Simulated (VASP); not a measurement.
Crystal: TaRu.

```
CELL_PARAMETERS angstrom
3.18700 0.00000 0.00000
0.00000 3.18700 0.00000
0.00000 0.00000 3.18700
ATOMIC_POSITIONS crystal
Ta 0.50000 0.50000 0.50000
Ru 0.00000 0.00000 0.00000
```

* Program: VASP 6.6.1
* Task: relaxation of cell and atoms
* Functional: r2SCAN
* Potentials or basis: VASP PAW PBE potentials, release 64 (Ta_pv, Ru_pv)
* Cutoff: 600 eV
* k mesh: 8 × 8 × 8
* Occupations: fermi-dirac, width 0.05 eV
* Spin: no spin polarisation

At the start: pressure -6.4 GPa; volume 16.19 Å³/atom.

How do energy, volume and symmetry change on relaxing?

Over 4 steps the energy falls by 8.4 meV/atom and the volume is 15.78 Å³/atom (-2.5 %); space group Pm-3m (No. 221, to 0.05 Å).

Step by step:
```
step  energy change (eV)  largest force (eV/Å)  pressure (GPa)  volume (Å³)
   1              0.0000                0.0000           -6.43        32.37
   2              0.1205                0.0000           21.99        29.42
   3             -0.0168                0.0000           -0.20        31.58
   4             -0.0169                0.0000            0.04        31.56
```

Final structure:
```
Ta Ru
1.0
     3.16010    0.00000    0.00000
     0.00000    3.16010    0.00000
     0.00000    0.00000    3.16010
Ta Ru
1 1
Direct
  0.50000 0.50000 0.50000
  0.00000 0.00000 0.00000
```

Caveat: the PAW data sets were made with another functional, which shifts forces and pressure a little.

The r2SCAN cell relaxation behind this (2 atoms in its input) took 3.5 min of wall time on one MPI rank of Intel Xeon Platinum 8488C (Sapphire Rapids). Command: `mpirun -np 1 vasp_std > vasp.out`. The host was shared with other jobs.
